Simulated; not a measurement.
**Energy ranking of ZrSeS structures**

Method: DFT r2SCAN, scalar-relativistic, plane waves, PAW. All cells share a 500 eV cutoff and Γ-centred k meshes spaced at most 0.3 Å⁻¹ (0.19 for metals, 2π included).

Temperature and zero-point effects are left out. Larger cells and other orderings weren't all tried, so the list isn't exhaustive. No dispersion correction is applied, so the spacing between layers, chains or molecules is poorly fixed, and with it the volume and density (ZrSeS P3m1). No run is spin-polarised.

| # | started from | space group | atoms | V (Å³/atom) | ΔE (meV/atom) | gap on mesh (eV) |
| --- | --- | --- | --- | --- | --- | --- |
| 1 | database cell | P3m1 (No. 156) | 3 | 25.4 | 0 | 1.01 |
| 2 | sites of a reported NiPS cell, changed | P2_13 (No. 198) | 12 | 23.1 | 179 | 1.46 |

The lowest structure: Space group P3m1 (No. 156), trigonal, a = 3.750 Å, c = 6.267 Å. Around Zr lie 3 S at 2.57 Å and 3 Se at 2.70 Å; around Se lie 3 Zr at 2.70 Å; S is coordinated by 3 Zr at 2.57 Å. Its energy against the elements is -1.685 eV/atom. Formation energies are uncorrected and refer to the lowest elemental structures computed at the same level.

Space group P3m1 (No. 156). a = 3.750 Å, b = 3.750 Å, c = 6.267 Å, α = 90.00°, β = 90.00°, γ = 120.00°
| atom | site | symmetry | x | y | z |
| --- | --- | --- | --- | --- | --- |
| Zr | 1a | 3m. | 0.0000 | 0.0000 | 0.0125 |
| Se | 1c | 3m. | 0.6667 | 0.3333 | 0.7548 |
| S | 1b | 3m. | 0.3333 | 0.6667 | 0.2327 |

The second: Space group P2_13 (No. 198), cubic, a = 6.517 Å. Zr is coordinated by 3 S at 2.49 Å, 1 Se at 2.78 Å and 3 Se at 2.98 Å; Se has 1 Zr at 2.78 Å, 3 Zr at 2.98 Å and 6 S at 3.29–3.36 Å; around S lie 3 Zr at 2.49 Å.

Time and hardware: 9 of the runs behind this (inputs of 2 to 32 atoms) took 20 s to 7.3 min of wall time each (median 81 s), on 1 to 10 threads of Arm Neoverse V2 or Intel Xeon Platinum 8259CL (Skylake/Cascade Lake), where recorded. Some hosts were shared, so the times are rough. The program was a development build.
